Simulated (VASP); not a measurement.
# CeO (Fm-3m) in VASP: further runs

One crystal, CeO, is run at these levels: PBE; tasks: single point.

All numbers are computed with VASP 6.6.1; they aren't measurements. Logs are shortened: lines on timing, memory, paths and dates and some standing lists are left out, and cuts for length are marked.

## (1) The crystal as given

Symmetry: Fm-3m, No. 225, cubic system. The conventional cell has a = 4.966 Å, b = 4.966 Å, c = 4.966 Å, α = 90.00°, β = 90.00°, γ = 90.00°. Ce (site symmetry m-3m) is surrounded by 6 O at 2.48 Å. O (site symmetry m-3m) is surrounded by 6 Ce at 2.48 Å.

The cell comes from a database or a generator and needn't be the stable form of this composition.

## (2) Single point, PBE, collinear spin, ferromagnetic start

File INCAR:

```
ADDGRID = False
ALGO = Normal
EDIFF = 0.001
ENCUT = 450
GGA = PE
ISIF = 2
ISMEAR = 0
ISPIN = 2
LASPH = True
LCHARG = False
LMAXMIX = 6
LORBIT = 11
LREAL = False
LWAVE = False
MAGMOM = 1 0
NELM = 100
PREC = Accurate
SIGMA = 0.05
```

File KPOINTS:

```
k-points
0
Gamma
  8 8 8
```

File POSCAR:

```
CeO
1.0
    0.0000000000      2.4831414422      2.4831414422
    2.4831414422      0.0000000000      2.4831414422
    2.4831414422      2.4831414422      0.0000000000
Ce O
1 1
Direct
    0.0000000000      0.0000000000      0.0000000000
    0.5000000000      0.5000000000      0.5000000000
```

Potentials or basis: VASP PAW PBE potentials, release 64 (Ce, O_s).

The run is started by

```sh
cat potpaw_PBE.64/Ce/POTCAR potpaw_PBE.64/O_s/POTCAR > POTCAR
mpirun -np 1 vasp_std > vasp.out
```

OUTCAR:

```text
EDIFF = 0.001
   ENCUT = 450
   GGA = PE
   ISIF = 2
   ISMEAR = 0
   ISPIN = 2
   LASPH = True
   LORBIT = 11
   LREAL = False
   NELM = 100
   PREC = Accurate

 Found     29 irreducible k-points:

 Following reciprocal coordinates:
            Coordinates               Weight
  0.000000  0.000000  0.000000      1.000000
  0.125000  0.000000  0.000000      8.000000
  0.250000  0.000000  0.000000      8.000000
  0.375000  0.000000  0.000000      8.000000
  0.500000  0.000000  0.000000      4.000000
  0.125000  0.125000  0.000000      6.000000
   k-points           NKPTS =     29   k-points in BZ     NKDIM =     29   number of bands    NBANDS=     14
   number of dos      NEDOS =    301   number of ions     NIONS =      2
   total plane-waves  NPLWV =  13824
   dimension x,y,z NGX =    24 NGY =   24 NGZ =   24
   dimension x,y,z NGXF=    48 NGYF=   48 NGZF=   48
   ions per type =               1   1
   NGX,Y,Z   is equivalent  to a cutoff of  11.36, 11.36, 11.36 a.u.
   NGXF,Y,Z  is equivalent  to a cutoff of  22.72, 22.72, 22.72 a.u.
 SYSTEM =  unknown system
   PREC   = accura    normal or accurate (medium, high low for compatibility)
   ISTART =      0    job   : 0-new  1-cont  2-samecut
   ICHARG =      2    charge: 1-file 2-atom 10-const
   ISPIN  =      2    spin polarized calculation?
   LNONCOLLINEAR =      F non collinear calculations
   LSORBIT =      F    spin-orbit coupling
   LASPH  =      T    aspherical Exc in radial PAW
   ENCUT  =  450.0 eV  33.07 Ry    5.75 a.u.   6.07  6.07  6.07*2*pi/ulx,y,z
   NELM   =    100;   NELMIN=  2; NELMDL= -5     # of ELM steps
   EDIFF  = 0.1E-02   stopping-criterion for ELM
   LREAL  =      F    real-space projection
   EDIFFG = 0.1E-01   stopping-criterion for IOM
   NSW    =      0    number of steps for IOM
   IBRION =     -1    ionic relax: 0-MD 1-quasi-New 2-CG
   NFREE  =      0    steps in history (QN), initial steepest desc. (CG)
   ISIF   =      2    stress and relaxation
   ISYM   =      2    0-nonsym 1-usesym 2-fastsym
   POTIM  = 0.5000    time-step for ionic-motion
   TEBEG  =    0.0;   TEEND  =   0.0 temperature during run
   PSTRESS=    0.0 pullay stress
   NELECT =      18.0000    total number of electrons
   NUPDOWN=      -1.0000    fix difference up-down
   EMIN   =  10.00;   EMAX   =-10.00  energy-range for DOS
   EFERMI =   0.00;   METHOD = LEGACY
   ISMEAR =     0;   SIGMA  =   0.05  broadening in eV -4-tet -1-fermi 0-gaus
   EFERMI_NEDOS =   21; number of points for ismear=-14 and -15
   IALGO  =     38    algorithm
   IMIX   =      4    mixing-type and parameters
     AMIX     =   0.40;   BMIX     =  1.00
     AMIX_MAG =   1.60;   BMIX_MAG =  1.00
  volume/ion in A,a.u.               =      15.31       103.32
  Fermi-wavevector in a.u.,A,eV,Ry     =   1.371369  2.591511 25.587823  1.880652
  Thomas-Fermi vector in A             =   2.497072
   LORBIT       =     11    0 simple, 1 ext, 2 COOP (PROOUT), +10 PAW based schemes
   GGA     = PE    functional components
   LHFCALC =     F    Hartree Fock is set to
   AEXX    =    0.0000 exact exchange contribution
   IVDW    =     0    specifies the selected vdW correction
   LEPSILON=     F    determine dielectric tensor
   LRPA    =     F    only Hartree local field effects (RPA)
 spin polarized calculation
 Gauss-broadening in eV      SIGMA  =   0.05
  energy-cutoff  :      450.00
  volume of cell :       30.62
 maximum number of plane-waves:       684
   NGX = 13   NGY = 13   NGZ = 13

 number of electron      17.9999991 magnetization      -0.0359162

 number of electron      17.9999994 magnetization       0.0838269

 Free energy of the ion-electron system (eV)
  ---------------------------------------------------
  ext. energy  EPLUGINS =         0.00000000
  ---------------------------------------------------
  free energy    TOTEN  =       -16.64486459 eV

  energy without entropy =      -16.64042936  energy(sigma->0) =      -16.64264698

 E-fermi :  10.3486     XC(G=0): -11.8587

 val. band max:       10.3315860763   @ k =  -0.2500   0.3750   0.1250
 cond. band min:      10.3598749298   @ k =  -0.3750   0.2500   0.1250
 fundamental gap:      0.0282888535
 Fermi energy:        10.3486318484

 spin component 1

 k-point     1 :       0.0000    0.0000    0.0000
  band No.  band energies     occupation
      1     -24.6846      1.00000
      2      -9.0853      1.00000
      3      -6.4651      1.00000
      4      -6.4651      1.00000
      5      -6.4651      1.00000
      6       5.5489      1.00000
      7       5.5489      1.00000
      8       5.5489      1.00000
      9      10.0982      1.00000
     10      11.1821      0.00000
     11      11.1821      0.00000
     12      11.1821      0.00000
     13      11.4599      0.00000
     14      11.4952      0.00000

 k-point     2 :       0.1250    0.0000    0.0000
  band No.  band energies     occupation
      1     -24.6290      1.00000
      2      -9.4986      1.00000
      3      -6.4890      1.00000
      4      -6.4890      1.00000
      5      -6.2226      1.00000
      6       5.1933      1.00000
      7       5.3094      1.00000
      8       5.3094      1.00000
      9       9.9017      1.00000
     10      10.8664      0.00000
     11      10.8664      0.00000
     12      11.1119      0.00000
     13      11.1889      0.00000
     14      11.2949      0.00000

 k-point     3 :       0.2500    0.0000    0.0000
  band No.  band energies     occupation
      1     -24.4897      1.00000
      2     -10.3042      1.00000
      3      -6.5452      1.00000
      4      -6.5452      1.00000
      5      -5.8312      1.00000
      6       4.4752      1.00000
      7       4.7932      1.00000
      8       4.7932      1.00000
      9       9.8514      1.00000
     10      10.6888      0.00000
     11      10.6888      0.00000
     12      11.0309      0.00000
     13      11.1051      0.00000
     14      11.1051      0.00000

 k-point     4 :       0.3750    0.0000    0.0000
  band No.  band energies     occupation
      1     -24.3439      1.00000
      2     -10.9800      1.00000
      3      -6.5997      1.00000
      4      -6.5997      1.00000
      5      -5.5723      1.00000
      6       3.8670      1.00000
      7       4.3428      1.00000
      8       4.3428      1.00000
      9      10.1754      1.00000
     10      10.6129      0.00000
     11      10.6129      0.00000
     12      11.0101      0.00000
     13      11.0101      0.00000
     14      11.0110      0.00000

 k-point     5 :       0.5000    0.0000    0.0000
  band No.  band energies     occupation
      1     -24.2810      1.00000
      2     -11.2382      1.00000
      3      -6.6217      1.00000
      4      -6.6217      1.00000
      5      -5.4875      1.00000
      6       3.6359      1.00000
      7       4.1713      1.00000
      8       4.1713      1.00000
      9      10.4081      0.04626
     10      10.5919      0.00000
     11      10.5919      0.00000
     12      10.9840      0.00000
     13      10.9840      0.00000
     14      11.0203      0.00000

 k-point     6 :       0.1250    0.1250    0.0000
  band No.  band energies     occupation
      1     -24.6113      1.00000
      2      -9.5463      1.00000
      3      -6.5951      1.00000
      4      -6.5951      1.00000
      5      -6.0885      1.00000
      6       4.7235      1.00000
      7       5.5612      1.00000
      8       5.5612      1.00000
      9       9.7178      1.00000
     10      10.8780      0.00000
     11      10.8780      0.00000
     12      11.0756      0.00000
     13      11.1846      0.00000
     14      11.1862      0.00000

 [... further k-points ...]

 spin component 2

 k-point     1 :       0.0000    0.0000    0.0000
  band No.  band energies     occupation
      1     -24.6576      1.00000
      2      -9.0875      1.00000
      3      -6.4404      1.00000
      4      -6.4404      1.00000
      5      -6.4404      1.00000
      6       5.5502      1.00000
      7       5.5502      1.00000
      8       5.5502      1.00000
      9      10.1449      1.00000
     10      11.2184      0.00000
     11      11.2185      0.00000
     12      11.3094      0.00000
     13      11.3282      0.00000
     14      11.3282      0.00000

 k-point     2 :       0.1250    0.0000    0.0000
  band No.  band energies     occupation
      1     -24.6020      1.00000
      2      -9.4974      1.00000
      3      -6.4642      1.00000
      4      -6.4642      1.00000
      5      -6.2016      1.00000
      6       5.1964      1.00000
      7       5.3107      1.00000
      8       5.3107      1.00000
      9       9.9443      1.00000
     10      10.8992      0.00000
     11      10.8992      0.00000
     12      11.1530      0.00000
     13      11.2223      0.00000
     14      11.3384      0.00000

 k-point     3 :       0.2500    0.0000    0.0000
  band No.  band energies     occupation
      1     -24.4625      1.00000
      2     -10.2990      1.00000
      3      -6.5203      1.00000
      4      -6.5203      1.00000
      5      -5.8145      1.00000
      6       4.4811      1.00000
      7       4.7947      1.00000
      8       4.7947      1.00000
      9       9.8928      1.00000
     10      10.7234      0.00000
     11      10.7235      0.00000
     12      11.0772      0.00000
     13      11.1501      0.00000
     14      11.1504      0.00000

 k-point     4 :       0.3750    0.0000    0.0000
  band No.  band energies     occupation
      1     -24.3165      1.00000
      2     -10.9728      1.00000
      3      -6.5746      1.00000
      4      -6.5746      1.00000
      5      -5.5578      1.00000
      6       3.8749      1.00000
      7       4.3444      1.00000
      8       4.3444      1.00000
      9      10.2193      0.99987
     10      10.6490      0.00000
     11      10.6490      0.00000
     12      11.0557      0.00000
     13      11.0557      0.00000
     14      11.0586      0.00000

 k-point     5 :       0.5000    0.0000    0.0000
  band No.  band energies     occupation
      1     -24.2536      1.00000
      2     -11.2305      1.00000
      3      -6.5965      1.00000
      4      -6.5965      1.00000
      5      -5.4737      1.00000
      6       3.6446      1.00000
      7       4.1729      1.00000
      8       4.1729      1.00000
      9      10.4550      0.00131
     10      10.6284      0.00000
     11      10.6284      0.00000
     12      11.0296      0.00000
     13      11.0296      0.00000
     14      11.0685      0.00000

 k-point     6 :       0.1250    0.1250    0.0000
  band No.  band energies     occupation
      1     -24.5843      1.00000
      2      -9.5449      1.00000
      3      -6.5706      1.00000
      4      -6.5706      1.00000
      5      -6.0674      1.00000
      6       4.7260      1.00000
      7       5.5626      1.00000
      8       5.5626      1.00000
      9       9.7568      1.00000
     10      10.9130      0.00000
     11      10.9130      0.00000
     12      11.1114      0.00000
     13      11.2195      0.00000
     14      11.2297      0.00000

 [... further k-points ...]

------------------------ aborting loop because EDIFF is reached ----------------------------------------

  FORCE on cell =-STRESS in cart. coord.  units (eV):
  Direction    XX          YY          ZZ          XY          YZ          ZX
  --------------------------------------------------------------------------------------
  -------------------------------------------------------------------------------------
  Total       -0.0083458     -0.0083458     -0.0083458      0.0000000      0.0000000     -0.0000000
  in kB       -0.4366616     -0.4366616     -0.4366616      0.0000000      0.0000000     -0.0000000
  external PRESSURE =      -0.4366616 kB  Pullay stress =       0.0000000 kB

 VOLUME and BASIS-vectors are now :
 -----------------------------------------------------------------------------
  energy-cutoff  :      450.00
  volume of cell :       30.62
      direct lattice vectors                 reciprocal lattice vectors
     0.000000000  2.483141442  2.483141442    -0.201357841  0.201357841  0.201357841
     2.483141442  0.000000000  2.483141442     0.201357841 -0.201357841  0.201357841
     2.483141442  2.483141442  0.000000000     0.201357841  0.201357841 -0.201357841

 POSITION                                       TOTAL-FORCE (eV/Angst)
 -----------------------------------------------------------------------------------
      0.00000      0.00000      0.00000         0.000000      0.000000      0.000000
      2.48314      2.48314      2.48314        -0.000000     -0.000000     -0.000000
 -----------------------------------------------------------------------------------
    total drift:                                0.000000     -0.000000      0.000000

  FREE ENERGIE OF THE ION-ELECTRON SYSTEM (eV)
  ---------------------------------------------------
  free  energy   TOTEN  =       -16.6448645922 eV

  energy  without entropy=      -16.6404293614  energy(sigma->0) =      -16.64264698

 total charge

# of ion       s       p       d       f       tot
--------------------------------------------------
    1        2.011   5.727   0.974   1.109   9.821
    2        1.787   4.117   0.000   0.000   5.904
--------------------------------------------------
tot          3.798   9.844   0.974   1.109  15.725

 magnetization (x)

# of ion       s       p       d       f       tot
--------------------------------------------------
    1       -0.000   0.000   0.005   0.059   0.064
    2       -0.000  -0.003   0.000   0.000  -0.003
--------------------------------------------------
tot         -0.000  -0.002   0.005   0.059   0.062
```

Run time: 14 s. Hardware: 1 thread of AMD EPYC 9R45 (Zen 5), shared host; peak memory 0.14 GiB.

These settings aren't checked as converged: the numbers below hold their error.

Results:

```
Free energy                                           : -16.6449 eV
Pressure                                              : 0.0 GPa
Band gap on the k mesh                                : none (metal or under the smearing width)
Net moment                                            : 0.08 μB per cell
Site moments                                          : Ce +0.06; O -0.00 μB
Valence electrons inside the program's atomic spheres : Ce 9.82; O 5.90
```

Caveat: the magnetic or orbital state may not be the lowest; spin-orbit coupling is left out, which moves the levels of the heavy elements; without U or exact exchange the f levels are misplaced, which can close gaps and shift moments and volumes.

## (3) Single point, PBE, collinear spin, ferromagnetic start

INCAR: that of step 2 with these lines changed.

```diff
@@ -2,3 +2,3 @@
 ALGO = Normal
-EDIFF = 0.001
+EDIFF = 1E-4
 ENCUT = 450
```

KPOINTS is that of step 2.

POSCAR is that of step 2.

Potentials or basis: VASP PAW PBE potentials, release 64 (Ce, O_s).

The run is started by

```sh
cat potpaw_PBE.64/Ce/POTCAR potpaw_PBE.64/O_s/POTCAR > POTCAR
mpirun -np 1 vasp_std > vasp.out
```

OUTCAR:

```text
EDIFF = 1E-4
   ENCUT = 450
   GGA = PE
   ISIF = 2
   ISMEAR = 0
   ISPIN = 2
   LASPH = True
   LORBIT = 11
   LREAL = False
   NELM = 100
   PREC = Accurate

 Found     29 irreducible k-points:

 Following reciprocal coordinates:
            Coordinates               Weight
  0.000000  0.000000  0.000000      1.000000
  0.125000  0.000000  0.000000      8.000000
  0.250000  0.000000  0.000000      8.000000
  0.375000  0.000000  0.000000      8.000000
[... 298 lines left out ...]
  external PRESSURE =      14.6586286 kB  Pullay stress =       0.0000000 kB

 VOLUME and BASIS-vectors are now :
 -----------------------------------------------------------------------------
  energy-cutoff  :      450.00
  volume of cell :       30.62
      direct lattice vectors                 reciprocal lattice vectors
     0.000000000  2.483141442  2.483141442    -0.201357841  0.201357841  0.201357841
     2.483141442  0.000000000  2.483141442     0.201357841 -0.201357841  0.201357841
     2.483141442  2.483141442  0.000000000     0.201357841  0.201357841 -0.201357841

 POSITION                                       TOTAL-FORCE (eV/Angst)
 -----------------------------------------------------------------------------------
      0.00000      0.00000      0.00000        -0.000000     -0.000000      0.000000
      2.48314      2.48314      2.48314         0.000000      0.000000     -0.000000
 -----------------------------------------------------------------------------------
    total drift:                                0.000000     -0.000000      0.000000

  FREE ENERGIE OF THE ION-ELECTRON SYSTEM (eV)
  ---------------------------------------------------
  free  energy   TOTEN  =       -16.6448284939 eV

  energy  without entropy=      -16.6403719428  energy(sigma->0) =      -16.64260022

 total charge

# of ion       s       p       d       f       tot
--------------------------------------------------
    1        2.011   5.726   0.972   1.113   9.824
    2        1.787   4.117   0.000   0.000   5.903
--------------------------------------------------
tot          3.798   9.843   0.972   1.113  15.727

 magnetization (x)

# of ion       s       p       d       f       tot
--------------------------------------------------
    1       -0.000   0.000   0.005   0.056   0.061
    2       -0.000  -0.003   0.000   0.000  -0.003
--------------------------------------------------
tot         -0.000  -0.002   0.005   0.056   0.059
```

stdout:

```text
POSCAR found type information on POSCAR CeO
 POSCAR found :  2 types and       2 ions
 scaLAPACK will be used
 LDA part: xc-table for (Slater+PW92), standard interpolation
 POSCAR, INCAR and KPOINTS ok, starting setup
 FFT: planning ... GRIDC
 FFT: planning ... GRID_SOFT
 FFT: planning ... GRID
 WAVECAR not read
 entering main loop
```

Run time: 15 s. Hardware: 1 thread of AMD EPYC 9R45 (Zen 5), shared host; peak memory 0.14 GiB.

The run converged, but some of its settings lie outside the range that counts as converged, so its numbers aren't taken as properties of the crystal.

Results:

- Free energy: -16.6448 eV
- Pressure: 1.5 GPa
- Band gap on the k mesh: none (metal or under the smearing width)
- Net moment: 0.07 μB per cell
- Site moments: Ce +0.06; O -0.00 μB
- Valence electrons inside the program's atomic spheres: Ce 9.82; O 5.90

Caveat: the magnetic or orbital state may not be the lowest; spin-orbit coupling is left out, which moves the levels of the heavy elements; without U or exact exchange the f levels are misplaced, which can close gaps and shift moments and volumes.

## (4) For comparison

An earlier run on the cell as given: functional PBE; potentials or basis VASP PAW PBE potentials, release 64 (Ce, O); cutoff 520 eV; k mesh 9 × 9 × 9; occupations fermi-dirac, width 0.05 eV; collinear spin, ferromagnetic start; starting moments [1.0, 0.0] μB.

* Pressure: 1.6 GPa
* Band gap on the k mesh: none (metal or under the smearing width)
* Net moment: 0.00 μB per cell
* Valence electrons inside the program's atomic spheres: Ce 9.83; O 4.99
